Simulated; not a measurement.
**GaIr: strain energy, fitted**

GaIr, Pm-3m, a = 3.026 Å. The structure is a COD entry; whether it is the stable form wasn't checked. The program: r2SCAN, PAW, 500 eV, Γ-centred 14×14×14 mesh on 2 atoms, Gaussian smearing 0.10 eV; no spin polarisation. Series: shear of c along a, cell held, atoms fixed by symmetry; x is the strain in per cent (engineering shear). y is the free energy over the unstrained cell, V0 = 13.856 Å³/atom. Symmetry makes y even in x.

| x (%) | y (meV/atom) |
| --- | --- |
| 0.0 | 0.00 |
| 1.0 | 0.29 |
| 2.0 | 1.17 |
| 3.0 | 2.69 |
| 4.0 | 4.86 |
| 6.0 | ? |

Task: Fit y = c2 x² + c4 x⁴ to the other rows, turn c2 into a modulus, and predict the missing energy.

Result: Least squares on the rows shown. y = 0.2911 x² + 0.0007986 x⁴. In eV per unit strain² c2 is 2.911; this is the shear stiffness (E = ½ C V0 γ²): 2 × 2.911 × 160.2 / (13.856) = 67 GPa. At x = 6.0 the fit asked for gives 11.51 meV/atom. The run gave 11.13 meV/atom, so the fit is 0.38 meV/atom too high, 3.4 % of the span of the series, against an rms of 0.005 meV/atom on the fitted rows. The row lies outside the fitted range. With a term in x⁶ added, a fit to the same known rows predicts 10.59 meV/atom, which misses by about as much or more on the other side: the known rows don't fix the higher terms.

Spin–orbit coupling is left out, which can shift energies with elements as heavy as these.

Time and hardware: 6 of the runs behind this (r2SCAN single point; inputs of 2 atoms) took 8.9 to 58 s of wall time each (median 58 s), on one thread (processor not recorded). The program was a development build.
